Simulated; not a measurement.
InSb: what symmetry allows forces and stress to be

```xyz
2
Lattice="-3.1001 3.1001 1.7475 3.1010 -3.1010 1.7508 3.0178 3.0187 -1.7492" Properties=species:S:1:pos:R:3 pbc="T T T"
In    3.2408    0.1398    0.8754
Sb   -0.1812   -0.1812    0.0000
```

The calculation used DFT PBE, scalar-relativistic, plane waves, PAW.

Cutoff 420 eV; k points 12×12×12 on the computed 2-atom cell (Γ-centred); Gaussian smearing, width 0.10 eV; no spin polarisation.

This distorted cell has space group C2, with 2 operations.

Task: Without a calculation: in which directions can each atom feel a force?

Result: A force must be left unchanged by every operation that keeps its atom in place, so it lies in the space that those operations leave fixed. Atoms that the group maps onto each other feel forces of one size.
| atom | site symmetry | operations at the site | equivalent to atom | allowed force (Cartesian) |
| --- | --- | --- | --- | --- |
| In1 | 2 | 2 | 1 | along (0.71, 0.71, 0.00) |
| Sb2 | 2 | 2 | 2 | along (0.71, 0.71, 0.00) |

That leaves 2 independent force components of 6, tied by 1 condition that the forces sum to zero, so 1 remains. A relaxation in this cell that keeps the symmetry moves the atoms in these directions alone.

Task: And the stress tensor?

Result: It must be invariant under the point group, which leaves 4 independent components: xx = yy. Further linear relations between components hold in this frame.

Task: Do the computed values obey this?

Result: Yes. Forces (eV/Å):
```
In1 -0.651 -0.651  0.000
Sb2  0.651  0.651  0.000
```

Stress (GPa, compression positive, xx yy zz yz xz xy): -0.54 -0.54 -3.70 1.29 -1.29 0.15. The program imposes the same operations on density, forces and stress, so this confirms the analysis and is no independent test of the calculation.

This form isn't the usual stable structure of the compound.

Run time: the PBE single point behind this (2 atoms in its input) needed 28 s (wall time) on one thread (processor not recorded). Command: `dft run input.yaml --threads 1 --pin off --max-ram 1331MiB --backend cpu --events-out ev --progress --plain --runs-dir out`. The program was a development build.
